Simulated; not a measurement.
**AlGaN2: an axial (c/a) deformation path**

One table from this session's results is given with a row withheld; the runs are named, their logs left out.

Method: DFT r2SCAN, scalar-relativistic, plane waves, PAW.

**The system as given**

It takes space group P3m1 (No. 156, trigonal). Conventional cell: a = 3.145 Å, b = 3.145 Å, c = 5.097 Å, α = 90.00°, β = 90.00°, γ = 120.00°. Al (site symmetry 3m) is surrounded by 4 N at 1.89 to 1.90 Å. Ga (site symmetry 3m) is surrounded by 4 N at 1.93 to 1.96 Å. N (site symmetry 3m) is surrounded by 3 Al at 1.90 Å and 1 Ga at 1.96 Å. N (site symmetry 3m) is surrounded by 1 Al at 1.89 Å and 3 Ga at 1.93 Å.

As a file:

```
CELL_PARAMETERS angstrom
3.14528 0.00000 0.00000
-1.57264 2.72389 0.00000
0.00000 0.00000 5.09689
ATOMIC_POSITIONS crystal
Al 0.00000 0.00000 0.99926
Ga 0.66667 0.33333 0.49717
N 0.66667 0.33333 0.11180
N 0.00000 0.00000 0.62816
```

It goes back to an entry of the Materials Project, which need not be the stable form.

No relaxation comes first: the listed cell is the starting point.

Set-up of the first run:

Contents of input.yaml:

```yaml
crystal:
  lattice:
    - [3.1452826441, 0.0, 0.0]
    - [-1.572641322, 2.7238946719, 0.0]
    - [0.0, 0.0, 5.09689373]
  atoms:
    - { symbol: Al, position: [0.0, 0.0, 0.99926377] }
    - { symbol: Ga, position: [0.6666666667, 0.3333333333, 0.49717421] }
    - { symbol: "N", position: [0.6666666667, 0.3333333333, 0.11180364] }
    - { symbol: "N", position: [0.0, 0.0, 0.62815839] }
basis:
  ecutwfc: 500
kpoints:
  mp_grid: { grid: [12, 12, 6] }
hamiltonian:
  xc: r2scan
scf:
  occupations: { method: gaussian, width: 0.05 }
output:
  forces: true
  stress: true
  eigenvalues: true
  write_density: true
  write_potential: true
  elf: true
  volumetric_format: npy
```

Run with:

```
> dft run input.yaml --threads 1 --pin off --max-ram 2560MiB --backend cpu --events-out ev --progress --plain --runs-dir out
```

Steps of the session up to this table: The undisturbed cell; At ρ = 0.850; ρ = 1.200; At ρ = 0.920; Point ρ = 1.100; ρ = 0.960; At ρ = 1.050; At ρ = 0.800; At ρ = 1.300.

One table of the session follows, with a row left open; its other results are not shown here.

```
    ρ  ΔE (meV/atom)  pressure (GPa)  gap on the mesh (eV)
0.800          514.6            14.1                  3.05
0.850          266.0             6.9                  3.15
0.920           67.7             1.3                  3.32
0.960           16.0            -0.1                  3.43
1.000            0.0            -0.4                  3.37
1.050           21.5             0.4                  3.16
1.100              ?               ?                     ?
1.200          284.3             8.6                  1.78
1.300          568.3            16.9                  0.53
```

Estimate the missing values for ρ = 1.100.

Worked estimate for «ΔE (meV/atom)». A straight line through the neighbours (1.050, 21.5) and (1.200, 284.3) gives 21.5 + (284.3 − 21.5) × (1.100 − 1.050) / (1.200 − 1.050) = 109.1; a parabola fitted to 4 rows on both sides gives 87.9.

The run gave: ΔE (meV/atom): 80.6; pressure (GPa): 2.3; gap on the mesh (eV): 2.81. In «ΔE (meV/atom)» the line misses by +28.5 and the parabola by +7.3.

Cost: 9 of the runs behind this (r2SCAN single point; inputs of 4 atoms) took 13 to 18 s of wall time each (median 16 s), on one thread of Arm Neoverse V2. The hosts were shared with other jobs. The program was a development build.
